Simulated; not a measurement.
## Al₂S₃O₁₂: field gradients at two levels of theory

Cell: a Materials Project structure (computed, not necessarily an observed phase).

Space group R-3c:H (No. 167); a = 8.2711, c = 21.4744 Å, γ = 120.00°.

```
site  Wyckoff  site symmetry       x       y       z
  Al      12c             3.  0.0000  0.0000  0.8543
   S      18e             .2  0.9559  0.3333  0.0833
 O11      36f              1  0.2064  0.0356  0.8057
 O23      36f              1  0.0257  0.8326  0.9077
```

One atom of each set is listed; the run and its k-mesh use a cell of 34 atoms with edges of 8.60, 8.60, 8.60 Å.

First run. All values are calculated (DFT, PBE, plane waves and PAW, scalar-relativistic, 420 eV cutoff, Γ-centred 4×4×4 k-points, Fermi–Dirac smearing 0.02 eV), not measured.

```tsv
site	V_zz (10²¹ V/m²)	η
Al	0.12	0.00
S	1.93	0.26
O11	15.16	0.07
O23	15.09	0.10
```

Second run. The same atoms and settings, except that the functional is r2SCAN and the cutoff is 500 eV.

(1) Given the first result, estimate the second.

Answers

(1) 

| site | V_zz | η | change of V_zz |
| --- | --- | --- | --- |
| Al | 0.11 | 0.00 | -0.01 |
| S | 1.93 | 0.29 | 0.00 |
| O11 | 15.51 | 0.07 | +0.35 |
| O23 | 15.48 | 0.09 | +0.39 |

The largest change of V_zz is on O23, from 15.09 to 15.48. In per cent, |V_zz| changes by 0 on S, +2 to +3 on O (all sites that start above 0.5).

For the first run: The largest force is 0.4 eV/Å, so the atoms aren't at the calculated equilibrium and relaxing them would move these values.
For the second run: The largest force is 0.3 eV/Å, so the atoms aren't at the calculated equilibrium and relaxing them would move these values. With these PAW files V_zz is typically within 2 to 3 % of all-electron values, but misses above 10 % occur on Al.

Of two timed runs behind this (inputs of 34 atoms), the shorter took 86 s of wall time and the longer 2.4 min, on one thread of Intel Xeon Platinum 8259CL (Skylake/Cascade Lake). Launch command: `dft run input.yaml --threads 1 --pin off --max-ram 2560MiB --backend cpu --events-out ev --progress --plain --runs-dir out`. The hosts were shared with other jobs. The program was a development build.
